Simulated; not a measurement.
## PbSeO4: field gradients at two levels of theory

Cell: an entry of the Crystallography Open Database (COD) whose atoms were relaxed with PBE, the cell held.

Space group Pnma (No. 62); a = 8.5920, b = 5.6300, c = 7.1290 Å.

```csv
site,Wyckoff,site symmetry,x,y,z
Pb,4c,.m.,0.1890,0.2500,0.1782
Se,4c,.m.,0.0623,0.2500,0.6824
O9,4c,.m.,0.8898,0.2500,0.5807
O13,4c,.m.,0.2113,0.2500,0.5332
O17,8d,1,0.0776,0.0077,0.8167
```

One atom of each set is listed.

First run. The numbers come from a DFT calculation (PBE, plane waves and PAW, scalar-relativistic, 420 eV cutoff, Γ-centred 3×4×4 k-points, Fermi–Dirac smearing 0.02 eV).

```tsv
site	V_zz (10²¹ V/m²)	η
Pb	11.58	0.56
Se	0.40	0.11
O9	17.50	0.05
O13	16.65	0.16
O17	16.10	0.07
```

Second run. The same atoms and settings, except that the functional is r2SCAN and the cutoff is 500 eV.

Problem. Given the first result, estimate the second.

Solution. 

```tsv
site	V_zz	η	change of V_zz
Pb	11.36	0.52	-0.22
Se	0.49	0.14	+0.09
O9	18.01	0.05	+0.51
O13	17.31	0.15	+0.66
O17	16.79	0.06	+0.69
```

The largest change of V_zz is on O17, from 16.10 to 16.79. In per cent, |V_zz| changes by -2 on Pb, +3 to +4 on O (all sites that start above 0.5).

Spin–orbit coupling is left out, which by the program's warning shifts gradients at and beside heavy atoms such as Pb by some per cent, and by up to a factor of two. The database positions were far from equilibrium, so the relaxed structure may not be the compound's real one.
For the first run: At this cell the principal stresses reach 5 GPa in size with PBE, which can matter for small gradients.
For the second run: The largest force is 0.7 eV/Å, so the atoms aren't at the calculated equilibrium and relaxing them would move these values.

Timing: of two timed runs behind this (inputs of 24 atoms), the shorter took 2.7 min of wall time and the longer 6.1 min, on one thread of Arm Neoverse V1. Launch command: `dft run input.yaml --threads 1 --pin off --max-ram 3072MiB --backend cpu --events-out ev --progress --plain --runs-dir out`. The hosts were shared, so the times are rough. The program was a development build.
